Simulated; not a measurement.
The system is SbAs.

```
Sb As
1.0
     2.03271    1.17359    3.71659
    -2.03271    1.17359    3.71659
     0.00000   -2.34718    3.71659
Sb As
1 1
Cartesian
  0.0000 0.0000 8.5954
  0.0000 0.0000 2.5544
```

The cell is a database's computed one.

* Program: an electronic-structure code
* Task: relaxation of cell and atoms
* Functional: LDA
* Potentials or basis: all-electron LAPW, scalar-relativistic
* Basis error allowed: 0.001 eV/atom
* k mesh: 8 × 8 × 8
* Occupations: fermi-dirac, width 0.05 eV
* Spin: no spin polarisation

At the start: volume 26.60 Å³/atom.

Problem. Where does the relaxation end?

Solution. Over 8 steps the energy falls by 24.3 meV/atom and the volume is 24.52 Å³/atom (-7.8 %); space group R3m (No. 160, to 0.05 Å).

Step by step:
```
step  energy change (eV)  largest force (eV/Å)  volume (Å³)
   1              0.0000                0.0010        53.20
   2             -0.0272                0.0819        47.40
   3             -0.0455                0.0239        49.41
   4             -0.0482                0.0434        49.27
   5             -0.0486                0.0054        49.05
   6             -0.0487                0.0054        49.05
   7             -0.0487                0.0001        49.04
   8             -0.0487                0.0001        49.04
```

Final structure:
```
Sb As
1.0
     2.01708    1.16456    3.47943
    -2.01708    1.16456    3.47943
     0.00000   -2.32912    3.47943
Sb As
1 1
Direct
  0.76648 0.76648 0.76648
  0.23352 0.23352 0.23352
```

The LDA cell relaxation behind this (2 atoms in its input) took 3.3 min of wall time on one thread of Intel Xeon at 2.7 GHz, with a peak memory of 0.41 GiB. The command was `dft run input.yaml --threads 1 --pin off --max-ram 3072MiB --backend cpu --events-out ev --progress --plain --runs-dir out`. The host was shared, so the time is rough. The program was a development build.
